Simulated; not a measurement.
TaRu, DFT, PBE, all-electron PAW with datasets made for the crystal, scalar-relativistic, run on 1 thread of Arm Neoverse V1 on a shared host.

The cell is COD entry 1523017, as deposited and not checked against the literature; nothing was relaxed.

Command: `dft run input.yaml --threads 1 --pin off --max-ram 2048MiB --backend cpu --events-out ev --progress --plain --runs-dir out`

```yaml
crystal:
  lattice:
    - [3.053, 0.0, 0.0]
    - [0.0, 3.053, 0.0]
    - [0.0, 0.0, 3.389]
  atoms:
    - { symbol: Ta, position: [0.5, 0.5, 0.5] }
    - { symbol: Ru, position: [0.0, 0.0, 0.0] }
kpoints:
  mp_grid: { grid: [11, 11, 10] }
  band_path:
    path:
      - [0.0, 0.0, 0.0]
      - [0.0, 0.5, 0.0]
      - [0.5, 0.5, 0.0]
      - [0.0, 0.0, 0.0]
      - [0.0, 0.0, 0.5]
      - [0.0, 0.5, 0.5]
      - [0.5, 0.5, 0.5]
      - [0.0, 0.0, 0.5]
      - [0.0, 0.5, 0.0]
    npoints: 8
scf:
  occupations: { method: fermi_dirac, width: 0.05 }
hamiltonian:
  xc: pbe
  pseudopotentials: { kind: all_electron, datasets: crystal }
output:
  forces: true
  stress: true
  eigenvalues: true
  efg: { contact_densities: true }
```

**Question.** How large is the problem that the program sets up?

**Answer.** 126 irreducible k-points, 281 plane waves at Γ, 21 bands.

**Question.** About how long does it take, and how much memory does it use?

**Answer.** 57 s of wall time for 10 SCF iterations, with a peak of 1 GiB. Times on shared machines scatter by tens of per cent.

**Question.** And the same cell and mesh by full-potential LAPW, asked for forces, stress, eigenvalues, populations, dos and the same band path, on the same hardware?

**Answer.** 100 s, peak memory 0.74 GiB.

**Question.** And the same cell and mesh by PAW with the default files, asked for forces, stress, eigenvalues, efg, populations, bader, dos, write_density, write_potential, elf and the same band path, on the same hardware?

**Answer.** 27 s, peak memory 0.41 GiB.
